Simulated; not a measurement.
Input and command of a plane-wave DFT calculation:

```yaml
crystal:
  lattice:
    - [4.198, 0.0, 0.0]
    - [0.0, 4.198, 0.0]
    - [0.0, 0.0, 4.198]
  atoms:
    - { symbol: Tl, position: [-0.0757975349, -0.0757975349, -0.0535969509] }
    - { symbol: I, position: [0.5, 0.5, 0.5] }
basis:
  ecutwfc: 500
kpoints:
  mp_grid: { grid: [6, 6, 6] }
hamiltonian:
  xc: r2scan
scf:
  occupations: { method: gaussian, width: 0.05 }
output:
  forces: true
  stress: true
  eigenvalues: true
```

```bash
dft run input.yaml --threads 1 --pin off --max-ram 2560MiB --backend cpu --events-out ev --progress --plain --runs-dir out
```

Processor: Arm Neoverse V2, 1 thread, on a host shared with other jobs.

Task: Estimate time, memory and problem size.

Result: About 18 s on 1 thread of Arm Neoverse V2 (shared host), peak memory 0.53 GiB. It solves 19 bands at 68 k points (the mesh reduced by symmetry) with about 1863 plane waves, in 6 SCF iterations.
